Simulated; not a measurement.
**YS: what symmetry allows forces and stress to be**

```xyz
2
Lattice="0.0000 2.7437 2.7437 2.7437 0.0000 2.7437 2.7437 2.7437 0.0000" Properties=species:S:1:pos:R:3 pbc="T T T"
Y     2.7437    3.1187    2.7437
S     0.0000    0.0000    0.0000
```

Computed with DFT PBEsol, scalar-relativistic, plane waves, PAW.

Settings: cutoff 420 eV, Γ-centred mesh 12×12×12 on the computed 2-atom cell, Gaussian smearing of 0.10 eV; no spin polarisation.

This distorted cell has space group I4mm, with 8 operations.

**Question.** Without a calculation: in which directions can each atom feel a force?

**Answer.** A force must be left unchanged by every operation that keeps its atom in place, so it lies in the space that those operations leave fixed. Atoms that the group maps onto each other feel forces of one size.
```json
{"atom": "Y1", "site symmetry": "4mm", "operations at the site": "8", "equivalent to atom": "1", "allowed force (Cartesian)": "along (0.00, 1.00, 0.00)"}
{"atom": "S2", "site symmetry": "4mm", "operations at the site": "8", "equivalent to atom": "2", "allowed force (Cartesian)": "along (0.00, 1.00, 0.00)"}
```

That leaves 2 independent force components of 6, tied by 1 condition that the forces sum to zero, so 1 remains. A relaxation in this cell that keeps the symmetry moves the atoms in these directions alone.

**Question.** And the stress tensor?

**Answer.** It must be invariant under the point group, which leaves 2 independent components: yz, xz, xy vanish; xx = zz.

**Question.** Do the computed values obey this?

**Answer.** Yes. Forces (eV/Å):
```
Y1   0.000 -3.582  0.000
S2   0.000  3.582  0.000
```

Stress (GPa, compression positive, xx yy zz yz xz xy): -2.03 19.77 -2.03 0.00 0.00 0.00. The program imposes the same operations on density, forces and stress, so this confirms the analysis and is no independent test of the calculation.

Spin polarisation was left out, and a magnetic state may lie lower.

Run time: the PBEsol single point behind this (2 atoms in its input) took 4.3 s (wall time) on one thread (processor not recorded). The program was a development build.
